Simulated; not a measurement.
**TlCuO2: what symmetry allows forces and stress to be**

```
CELL_PARAMETERS angstrom
3.58676 -0.21222 0.00000
-1.97717 3.42455 0.00000
0.00000 0.00000 12.22559
ATOMIC_POSITIONS crystal
Tl 0.00000 0.98788 0.50000
Tl 0.00000 0.01212 0.00000
Cu 0.27177 0.63589 0.25000
Cu 0.72823 0.36411 0.75000
O 0.34229 0.67309 0.40624
O 0.65771 0.32691 0.90624
O 0.34229 0.66920 0.09376
O 0.65771 0.33080 0.59376
```

All numbers below come from DFT PBE, scalar-relativistic, plane waves, PAW.

Settings: cutoff 420 eV, Γ-centred mesh 10×10×4 on the computed 8-atom cell, Gaussian smearing of 0.10 eV; no spin polarisation.

This distorted cell has space group C222_1, with 4 operations.

Q: Without a calculation: in which directions can each atom feel a force?

A: A force must be left unchanged by every operation that keeps its atom in place, so it lies in the space that those operations leave fixed. Atoms that the group maps onto each other feel forces of one size.
```csv
atom,site symmetry,operations at the site,equivalent to atom,allowed force (Cartesian)
Tl1,2..,2,1,"along (-0.50, 0.87, 0.00)"
Tl2,2..,2,1,"along (-0.50, 0.87, 0.00)"
Cu3,.2.,2,3,"along (0.87, 0.50, 0.00)"
Cu4,.2.,2,3,"along (0.87, 0.50, 0.00)"
O5,1,1,5,any direction
O6,1,1,5,any direction
O7,1,1,5,any direction
O8,1,1,5,any direction
```

That leaves 5 independent force components of 24. A relaxation in this cell that keeps the symmetry moves the atoms in these directions alone.

Q: And the stress tensor?

A: It must be invariant under the point group, which leaves 3 independent components: yz, xz vanish. Further linear relations between components hold in this frame.

Q: Do the computed values obey this?

A: Yes. Forces (eV/Å):
```
Tl1 -0.037  0.063  0.000
Tl2  0.037 -0.063  0.000
Cu3  0.757  0.437  0.000
Cu4 -0.757 -0.437  0.000
O5  -0.338 -0.243 -0.707
O6   0.338  0.243 -0.707
O7  -0.379 -0.171  0.707
O8   0.379  0.171  0.707
```

Stress (GPa, compression positive, xx yy zz yz xz xy): -4.92 -6.84 -13.22 0.00 0.00 1.66. The program imposes the same operations on density, forces and stress, so this confirms the analysis and is no independent test of the calculation.

Spin–orbit coupling is left out, which can shift energies with elements as heavy as these.

Run time: the PBE single point behind this (8 atoms in its input) took 57 s of wall time on one thread (processor not recorded). The command was `dft run input.yaml --threads 1 --pin off --max-ram 2560MiB --backend cpu --events-out ev --progress --plain --runs-dir out`. The program was a development build.
